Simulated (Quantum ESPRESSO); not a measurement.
# GaAs (F-43m) in Quantum ESPRESSO: notebook

Aim: see how the results for GaAs move with the level of theory and the settings. Levels: N12, rSCAN. Tasks: single point, equation of state, band structure.

Everything below comes from runs of Quantum ESPRESSO 7.5. Logs are shortened: lines on timing, memory, paths and dates and some standing lists are left out, and cuts for length are marked.

**What was measured.**

“Evidence of valence band perturbations in GaAsN/GaAs(001): A combined variable-angle spectroscopic ellipsometry and modulated photoreflectance investigation”, 2008, arxiv:0805.2212 reports, for a bulk crystal of GaAs at 300 K: band gap 1.418 ± 0.005 eV (direct).

The runs below are set against these values where they give the same quantity.

### 1 The structure

Symmetry: F-43m, No. 216, cubic system. The conventional cell has a = 5.654 Å, b = 5.654 Å, c = 5.654 Å, α = 90.00°, β = 90.00°, γ = 90.00°. As (site symmetry -43m) has 4 Ga at 2.45 Å as nearest neighbours. Ga (site symmetry -43m) has 4 As at 2.45 Å as nearest neighbours.

### 2 Single point, N12, 21.23 Å³/atom

Contents of pw.in:

```
&CONTROL
  calculation = 'scf'
  prefix = 'pwscf'
  outdir = './tmp'
  pseudo_dir = './pseudo'
  tprnfor = .true.
  tstress = .true.
  disk_io = 'nowf'
/
&SYSTEM
  ibrav = 0
  nat = 2
  ntyp = 2
  ecutwfc = 84
  nbnd = 21
  input_dft = 'XC-000I-000I-082L-080L-000I-000I'
  occupations = 'smearing'
  smearing = 'fd'
  degauss = 0.00367493
/
&ELECTRONS
  conv_thr = 4d-10
  electron_maxstep = 120
  mixing_beta = 0.5
/
ATOMIC_SPECIES
As    74.9216 As.upf
Ga    69.7230 Ga.upf
CELL_PARAMETERS angstrom
   0.0000000000    2.7691429914    2.7691429914
   2.7691429914    0.0000000000    2.7691429914
   2.7691429914    2.7691429914    0.0000000000
ATOMIC_POSITIONS crystal
As     0.7500000000    0.7500000000    0.7500000000
Ga     0.0000000000    0.0000000000    0.0000000000
K_POINTS automatic
8 8 8 0 0 0
```

Potentials or basis: PseudoDojo 0.4.1 SR PBE standard.

Command:

```sh
OMP_NUM_THREADS=1 pw.x -in pw.in > pw.out
```

pw.out:

```text
This program is part of the open-source Quantum ESPRESSO suite
     for quantum simulation of materials; please cite
         "P. Giannozzi et al., J. Phys.:Condens. Matter 21 395502 (2009);
         "P. Giannozzi et al., J. Phys.:Condens. Matter 29 465901 (2017);
         "P. Giannozzi et al., J. Chem. Phys. 152 154105 (2020);
     in publications or presentations arising from this work. More details at

     IMPORTANT: XC functional enforced from input :
     Exchange-correlation= XC-000I-000I-082L-080L-000I-000I
                           (   0   0  82  80   0   0   0)
     Any further DFT definition will be discarded
     Please, verify this is what you really want

     Message from routine setup:
     using ibrav=0 with symmetry is DISCOURAGED, use correct ibrav instead

     G-vector sticks info
     --------------------
     sticks:   dense  smooth     PW     G-vecs:    dense   smooth      PW
     Sum        1273    1273    367                29939    29939    4693

     Using Slab Decomposition

     bravais-lattice index     =            0
     lattice parameter (alat)  =       7.4005  a.u.
     unit-cell volume          =     286.5911 (a.u.)^3
     number of atoms/cell      =            2
     number of atomic types    =            2
     number of electrons       =        28.00
     number of Kohn-Sham states=           21
     kinetic-energy cutoff     =      84.0000  Ry
     charge density cutoff     =     336.0000  Ry
     scf convergence threshold =      4.0E-10
     mixing beta               =       0.5000
     number of iterations used =            8  plain     mixing
     Exchange-correlation= XC-000I-000I-082L-080L-000I-000I
                           (   0   0  82  80   0   0   0)

     celldm(1)=   7.400469  celldm(2)=   0.000000  celldm(3)=   0.000000
     celldm(4)=   0.000000  celldm(5)=   0.000000  celldm(6)=   0.000000

     crystal axes: (cart. coord. in units of alat)
               a(1) = (   0.000000   0.707107   0.707107 )
               a(2) = (   0.707107   0.000000   0.707107 )
               a(3) = (   0.707107   0.707107   0.000000 )

     reciprocal axes: (cart. coord. in units 2 pi/alat)
               b(1) = ( -0.707107  0.707107  0.707107 )
               b(2) = (  0.707107 -0.707107  0.707107 )
               b(3) = (  0.707107  0.707107 -0.707107 )

     PseudoPot. # 1 for As read from file:
     As.upf
     Pseudo is Norm-conserving + core correction, Zval = 15.0
     Generated using ONCVPSP code by D. R. Hamann
     Using radial grid of 1358 points,  6 beta functions with:
                l(1) =   0
                l(2) =   0
                l(3) =   1
                l(4) =   1
                l(5) =   2
                l(6) =   2

     PseudoPot. # 2 for Ga read from file:
     Ga.upf
     Pseudo is Norm-conserving + core correction, Zval = 13.0
     Generated using ONCVPSP code by D. R. Hamann
     Using radial grid of 1902 points,  6 beta functions with:
                l(1) =   0
                l(2) =   0
                l(3) =   1
                l(4) =   1
                l(5) =   2
                l(6) =   2

     atomic species   valence    mass     pseudopotential
     As               15.00    74.92160     As( 1.00)
     Ga               13.00    69.72300     Ga( 1.00)

     24 Sym. Ops. (no inversion) found

   Cartesian axes

     site n.     atom                  positions (alat units)
         1        As     tau(   1) = (   1.0606602   1.0606602   1.0606602  )
         2        Ga     tau(   2) = (   0.0000000   0.0000000   0.0000000  )

     number of k points=    29  Fermi-Dirac smearing, width (Ry)=  0.0037
                       cart. coord. in units 2pi/alat
        k(    1) = (   0.0000000   0.0000000   0.0000000), wk =   0.0039062
        k(    2) = (   0.0883883   0.0883883  -0.0883883), wk =   0.0312500
        k(    3) = (   0.1767767   0.1767767  -0.1767767), wk =   0.0312500
        k(    4) = (   0.2651650   0.2651650  -0.2651650), wk =   0.0312500
        k(    5) = (  -0.3535534  -0.3535534   0.3535534), wk =   0.0156250
        k(    6) = (   0.1767767   0.0000000   0.0000000), wk =   0.0234375
[... 21 lines left out ...]
        k(   28) = (  -0.7071068   0.1767767  -0.0000000), wk =   0.0468750
        k(   29) = (  -0.7071068   0.3535534   0.0000000), wk =   0.0234375

     Dense  grid:    29939 G-vectors     FFT dimensions: (  45,  45,  45)

     WARNING: libxc functional with ID   82 depends
      on external parameters: check the user_guide of
      QE if you need to modify them or to check their
      default values.

     WARNING: libxc functional with ID   80 depends
      on external parameters: check the user_guide of
      QE if you need to modify them or to check their
      default values.

     Initial potential from superposition of free atoms

     starting charge      27.9971, renormalised to      28.0000
     Starting wfcs are   18 randomized atomic wfcs +    3 random wfcs

     Self-consistent Calculation

     iteration #  1     ecut=    84.00 Ry     beta= 0.50
     Davidson diagonalization with overlap
     ethr =  1.00E-02,  avg # of iterations =  6.0

     Threshold (ethr) on eigenvalues was too large:
     Diagonalizing with lowered threshold

     Davidson diagonalization with overlap
     ethr =  2.15E-04,  avg # of iterations =  3.6

     total energy              =    -367.95667211 Ry
     estimated scf accuracy    <       0.06018182 Ry

     iteration #  2     ecut=    84.00 Ry     beta= 0.50
     Davidson diagonalization with overlap
     ethr =  2.15E-04,  avg # of iterations =  2.0
[... 57 lines left out ...]
     total energy              =    -367.96426282 Ry
     estimated scf accuracy    <          5.3E-10 Ry

     iteration # 11     ecut=    84.00 Ry     beta= 0.50
     Davidson diagonalization with overlap
     ethr =  1.88E-12,  avg # of iterations =  3.2

     End of self-consistent calculation

          k = 0.0000 0.0000 0.0000 (  3719 PWs)   bands (ev):

   -26.0231 -26.0231 -26.0231 -26.0142 -26.0142  -5.6770  -5.6770  -5.6770
    -5.5916  -5.5916  -3.5072   9.6990   9.6990   9.6990  10.5081  13.5763
    13.5763  13.5763  17.5866  20.2293  20.2293

          k = 0.0884 0.0884-0.0884 (  3737 PWs)   bands (ev):

   -26.0231 -26.0230 -26.0230 -26.0142 -26.0142  -5.6918  -5.6730  -5.6730
    -5.5918  -5.5918  -3.3134   7.7255   9.4487   9.4487  11.5220  13.9435
    13.9435  14.0872  18.5620  19.3392  19.3392
[... 13 lines left out ...]
          k =-0.3536-0.3536 0.3536 (  3750 PWs)   bands (ev):

   -26.0228 -26.0221 -26.0221 -26.0139 -26.0139  -5.7644  -5.6553  -5.6553
    -5.5869  -5.5869  -1.6169   2.7766   8.4916   8.4916  10.8656  14.5275
    14.5275  17.6993  20.5571  22.0872  22.0873

          k = 0.1768 0.0000 0.0000 (  3715 PWs)   bands (ev):

   -26.0233 -26.0228 -26.0228 -26.0143 -26.0140  -5.7004  -5.6691  -5.6691
    -5.5949  -5.5896  -3.2490   7.7215   9.0038   9.0038  12.3084  12.9229
    14.5895  14.5895  18.0319  18.9521  20.4930

          k = 0.2652 0.0884-0.0884 (  3719 PWs)   bands (ev):

   -26.0233 -26.0225 -26.0224 -26.0144 -26.0139  -5.7261  -5.6617  -5.6599
    -5.5976  -5.5877  -2.8214   5.9835   8.4781   8.4877  12.4226  13.3191
    15.3684  15.4682  17.8929  20.1999  20.3102
[... 19 lines left out ...]
          k =-0.0884-0.2652 0.2652 (  3730 PWs)   bands (ev):

   -26.0229 -26.0224 -26.0223 -26.0142 -26.0139  -5.7417  -5.6591  -5.6567
    -5.5940  -5.5890  -2.3832   4.7023   7.4910   8.9357  12.2234  14.6408
    14.6436  16.1044  18.3436  19.8188  21.2689

          k = 0.0000-0.1768 0.1768 (  3705 PWs)   bands (ev):

   -26.0231 -26.0228 -26.0226 -26.0143 -26.0140  -5.7128  -5.6684  -5.6644
    -5.5941  -5.5901  -3.0026   6.5017   8.2622   9.4024  12.2360  13.9461
    14.0772  15.3445  18.2911  19.2755  19.8593

          k = 0.3536 0.0000 0.0000 (  3727 PWs)   bands (ev):

   -26.0237 -26.0220 -26.0220 -26.0146 -26.0136  -5.7471  -5.6495  -5.6495
    -5.6049  -5.5847  -2.5216   5.5195   7.9153   7.9153  11.7638  13.1773
    16.6061  16.6061  17.4916  21.2805  21.5767

          k = 0.4419 0.0884-0.0884 (  3725 PWs)   bands (ev):

   -26.0237 -26.0217 -26.0216 -26.0146 -26.0135  -5.7674  -5.6424  -5.6402
    -5.6077  -5.5827  -1.9380   4.2695   7.1575   7.5668  11.9101  13.2090
    16.4225  17.2232  19.6553  22.0266  22.3576
[... 7 lines left out ...]
          k =-0.0884-0.4419 0.4419 (  3732 PWs)   bands (ev):

   -26.0228 -26.0220 -26.0216 -26.0142 -26.0137  -5.7748  -5.6463  -5.6395
    -5.5966  -5.5890  -1.2086   3.0498   5.8643   7.8592  12.2508  15.4226
    16.4241  17.3845  18.6073  19.8394  22.8109

          k = 0.0000-0.3536 0.3536 (  3733 PWs)   bands (ev):

   -26.0226 -26.0223 -26.0220 -26.0140 -26.0140  -5.7612  -5.6505  -5.6483
    -5.5938  -5.5911  -1.7577   3.8611   6.1604   8.4094  12.6226  15.5725
    15.6037  15.8032  18.4244  20.4642  22.9202

          k = 0.5303-0.0000 0.0000 (  3720 PWs)   bands (ev):

   -26.0240 -26.0212 -26.0212 -26.0148 -26.0132  -5.7853  -5.6292  -5.6292
    -5.6162  -5.5798  -1.4924   3.5871   7.1457   7.1457  11.2201  12.1097
    18.8474  18.8474  19.5587  22.5535  23.8392

          k =-0.0884-0.6187 0.6187 (  3734 PWs)   bands (ev):

   -26.0239 -26.0211 -26.0211 -26.0148 -26.0131  -5.7925  -5.6292  -5.6250
    -5.6145  -5.5800  -0.9955   2.9020   6.4181   7.0550  11.4802  12.4935
    18.5959  19.0956  20.9377  22.7263  23.2021

          k = 0.0000-0.5303 0.5303 (  3727 PWs)   bands (ev):

   -26.0234 -26.0215 -26.0212 -26.0145 -26.0134  -5.7869  -5.6371  -5.6286
    -5.6067  -5.5845  -0.8598   2.8084   5.6330   7.3170  11.7576  14.5558
    18.0296  18.1276  18.7435  20.6780  24.5848

          k =-0.7071 0.0000 0.0000 (  3740 PWs)   bands (ev):

   -26.0242 -26.0209 -26.0209 -26.0149 -26.0130  -5.7995  -5.6212  -5.6207
    -5.6207  -5.5778  -0.8218   2.6085   6.8754   6.8754  11.2156  11.4438
    20.3696  20.3696  21.1906  23.6366  23.6647

          k = 0.3536 0.1768 0.0000 (  3727 PWs)   bands (ev):

   -26.0233 -26.0221 -26.0220 -26.0144 -26.0137  -5.7490  -5.6535  -5.6505
    -5.6006  -5.5860  -2.3137   4.8831   7.1754   8.3305  12.9247  13.4353
    15.2534  16.3096  18.5473  21.0557  21.6154

          k =-0.2652-0.4419 0.6187 (  3731 PWs)   bands (ev):

   -26.0230 -26.0221 -26.0217 -26.0143 -26.0137  -5.7670  -5.6494  -5.6432
    -5.5990  -5.5862  -1.6349   3.5940   6.4954   7.8683  12.9932  14.0783
    15.4571  16.9180  19.6320  20.9733  22.4710
[... 13 lines left out ...]
          k =-0.0884-0.4419 0.6187 (  3731 PWs)   bands (ev):

   -26.0231 -26.0219 -26.0211 -26.0144 -26.0135  -5.7838  -5.6406  -5.6301
    -5.6041  -5.5858  -0.9343   2.9147   5.8433   6.9004  12.8454  14.6434
    15.8462  17.8910  19.5569  22.4429  23.1865

          k = 0.0000-0.3536 0.5303 (  3737 PWs)   bands (ev):

   -26.0227 -26.0223 -26.0213 -26.0143 -26.0136  -5.7781  -5.6451  -5.6338
    -5.5998  -5.5886  -1.0874   3.0962   5.6925   7.2611  13.2248  15.1692
    15.3834  17.7516  18.7890  20.5864  24.3515

          k =-0.7071 0.1768-0.0000 (  3732 PWs)   bands (ev):

   -26.0237 -26.0214 -26.0209 -26.0147 -26.0132  -5.7929  -5.6303  -5.6264
    -5.6109  -5.5816  -0.7895   2.7022   6.3895   6.4857  12.3619  12.6008
    18.2303  18.4218  21.2270  22.5364  23.6156

          k =-0.7071 0.3536 0.0000 (  3704 PWs)   bands (ev):

   -26.0228 -26.0223 -26.0209 -26.0144 -26.0135  -5.7853  -5.6408  -5.6279
    -5.6026  -5.5877  -0.7564   2.8087   5.9767   6.1720  14.5873  14.6136
    15.3999  15.9303  21.2894  22.4853  23.5842

     the Fermi energy is    10.1321 ev

!    total energy              =    -367.96426284 Ry
     estimated scf accuracy    <          1.6E-10 Ry
     smearing contrib. (-TS)   =      -0.00000014 Ry
     internal energy E=F+TS    =    -367.96426269 Ry

     The total energy is F=E-TS. E is the sum of the following terms:
     one-electron contribution =    -185.82962921 Ry
     hartree contribution      =     112.74558377 Ry
     xc contribution           =     -92.39384876 Ry
     ewald contribution        =    -202.48636849 Ry

     convergence has been achieved in  11 iterations

     Forces acting on atoms (cartesian axes, Ry/au):

     atom    1 type  1   force =     0.00000000    0.00000000    0.00000000
     atom    2 type  2   force =    -0.00000000   -0.00000000   -0.00000000

     Total force =     0.000000     Total SCF correction =     0.000000

     Computing stress (Cartesian axis) and pressure

          total   stress  (Ry/bohr**3)                   (kbar)     P=       49.46
   0.00033623   0.00000000   0.00000000           49.46        0.00        0.00
   0.00000000   0.00033623  -0.00000000            0.00       49.46       -0.00
  -0.00000000  -0.00000000   0.00033623           -0.00       -0.00       49.46

=------------------------------------------------------------------------------=
   JOB DONE.
=------------------------------------------------------------------------------=
```

It took 51 s on 1 thread of Arm Neoverse V1, shared host; peak memory 0.09 GiB.

Results:

```
Free energy            : -5006.4088 eV
Pressure               : 4.9 GPa
Band gap on the k mesh : 0.81 eV, direct
```

Caveat: the potentials were made for another functional, which shifts forces and pressure.

### 3 Single point, N12, 21.69 Å³/atom

pw.in: that of step 2 with these lines changed.

```diff
@@ -29,5 +29,5 @@
 CELL_PARAMETERS angstrom
-   0.0000000000    2.7691429914    2.7691429914
-   2.7691429914    0.0000000000    2.7691429914
-   2.7691429914    2.7691429914    0.0000000000
+   0.0000000000    2.7886446409    2.7886446409
+   2.7886446409    0.0000000000    2.7886446409
+   2.7886446409    2.7886446409    0.0000000000
 ATOMIC_POSITIONS crystal
```

Potentials or basis: PseudoDojo 0.4.1 SR PBE standard.

Command:

```sh
OMP_NUM_THREADS=1 pw.x -in pw.in > pw.out
```

It took 50 s on 1 thread of Arm Neoverse V1, shared host; peak memory 0.09 GiB.

It converged, with:

```yaml
Free_energy: -5006.4325 eV
Pressure: 3.1 GPa
Band_gap_on_the_k_mesh: 0.64 eV, direct
```

Caveat: the potentials were made for another functional, which shifts forces and pressure.

### 4 Single point, N12, 22.14 Å³/atom

pw.in: that of step 3 with these lines changed.

```diff
@@ -29,5 +29,5 @@
 CELL_PARAMETERS angstrom
-   0.0000000000    2.7886446409    2.7886446409
-   2.7886446409    0.0000000000    2.7886446409
-   2.7886446409    2.7886446409    0.0000000000
+   0.0000000000    2.8078772807    2.8078772807
+   2.8078772807    0.0000000000    2.8078772807
+   2.8078772807    2.8078772807    0.0000000000
 ATOMIC_POSITIONS crystal
```

Command:

```sh
OMP_NUM_THREADS=1 pw.x -in pw.in > pw.out
```

Run time: 50 s. Hardware: 1 thread of Arm Neoverse V1, shared host; peak memory 0.09 GiB.

Results (log left out):

- Free energy: -5006.4467 eV
- Pressure: 1.5 GPa
- Band gap on the k mesh: 0.48 eV, direct

Caveat: the potentials were made for another functional, which shifts forces and pressure.

### 5 Single point, N12, 22.59 Å³/atom

pw.in: that of step 4 with these lines changed.

```diff
@@ -29,5 +29,5 @@
 CELL_PARAMETERS angstrom
-   0.0000000000    2.8078772807    2.8078772807
-   2.8078772807    0.0000000000    2.8078772807
-   2.8078772807    2.8078772807    0.0000000000
+   0.0000000000    2.8268500000    2.8268500000
+   2.8268500000    0.0000000000    2.8268500000
+   2.8268500000    2.8268500000    0.0000000000
 ATOMIC_POSITIONS crystal
```

Command:

```sh
OMP_NUM_THREADS=1 pw.x -in pw.in > pw.out
```

It took 51 s on 1 thread of Arm Neoverse V1, shared host; peak memory 0.1 GiB.

Results (log left out):

| Quantity | Value |
| --- | --- |
| Free energy | -5006.4521 eV |
| Pressure | 0.1 GPa |
| Band gap on the k mesh | 0.33 eV, direct |

Caveat: the potentials were made for another functional, which shifts forces and pressure.

### 6 Single point, N12, 23.04 Å³/atom

pw.in: that of step 5 with these lines changed.

```diff
@@ -29,5 +29,5 @@
 CELL_PARAMETERS angstrom
-   0.0000000000    2.8268500000    2.8268500000
-   2.8268500000    0.0000000000    2.8268500000
-   2.8268500000    2.8268500000    0.0000000000
+   0.0000000000    2.8455714065    2.8455714065
+   2.8455714065    0.0000000000    2.8455714065
+   2.8455714065    2.8455714065    0.0000000000
 ATOMIC_POSITIONS crystal
```

Potentials or basis: PseudoDojo 0.4.1 SR PBE standard.

Command:

```sh
OMP_NUM_THREADS=1 pw.x -in pw.in > pw.out
```

It took 51 s on 1 thread of Arm Neoverse V1, shared host; peak memory 0.1 GiB.

It converged, with:

```
Free energy            : -5006.4500 eV
Pressure               : -1.2 GPa
Band gap on the k mesh : 0.18 eV, direct
```

Caveat: the potentials were made for another functional, which shifts forces and pressure.

### 7 Single point, N12, 23.49 Å³/atom

pw.in: that of step 6 with these lines changed.

```diff
@@ -29,5 +29,5 @@
 CELL_PARAMETERS angstrom
-   0.0000000000    2.8455714065    2.8455714065
-   2.8455714065    0.0000000000    2.8455714065
-   2.8455714065    2.8455714065    0.0000000000
+   0.0000000000    2.8640496607    2.8640496607
+   2.8640496607    0.0000000000    2.8640496607
+   2.8640496607    2.8640496607    0.0000000000
 ATOMIC_POSITIONS crystal
```

Command:

```sh
OMP_NUM_THREADS=1 pw.x -in pw.in > pw.out
```

It took 49 s on 1 thread of Arm Neoverse V1, shared host; peak memory 0.1 GiB.

It converged, with:

* Free energy: -5006.4411 eV
* Pressure: -2.3 GPa
* Band gap on the k mesh: none (metal or under the smearing width)

Caveat: the potentials were made for another functional, which shifts forces and pressure.

### 8 Single point, N12, 23.94 Å³/atom

pw.in: that of step 7 with these lines changed.

```diff
@@ -29,5 +29,5 @@
 CELL_PARAMETERS angstrom
-   0.0000000000    2.8640496607    2.8640496607
-   2.8640496607    0.0000000000    2.8640496607
-   2.8640496607    2.8640496607    0.0000000000
+   0.0000000000    2.8822925071    2.8822925071
+   2.8822925071    0.0000000000    2.8822925071
+   2.8822925071    2.8822925071    0.0000000000
 ATOMIC_POSITIONS crystal
```

Command:

```sh
OMP_NUM_THREADS=1 pw.x -in pw.in > pw.out
```

Wall time 49 s (1 thread of Arm Neoverse V1, shared host); peak memory 0.1 GiB.

It converged, with:

```
Free energy            : -5006.4263 eV
Pressure               : -3.3 GPa
Band gap on the k mesh : none (metal or under the smearing width)
```

Caveat: the potentials were made for another functional, which shifts forces and pressure.

### 9 Equation of state, N12

Potentials or basis: PseudoDojo 0.4.1 SR PBE standard.

No new run: the results of the series are fitted here.

What came out:

- Equilibrium volume: 22.68 Å³/atom
- Bulk modulus: 66 GPa
- Pressure derivative of the bulk modulus: 5.1

Energy against volume, from the lowest point:
| volume (Å³/atom) | energy (meV/atom) |
| --- | --- |
| 21.234 | 21.65 |
| 21.686 | 9.80 |
| 22.138 | 2.74 |
| 22.590 | 0.00 |
| 23.041 | 1.09 |
| 23.493 | 5.53 |
| 23.945 | 12.93 |

Caveat: the potentials were made for another functional, which shifts forces and pressure. Zero-point motion and thermal expansion aren't in these numbers.

(Part 1 of 2 ends here.)
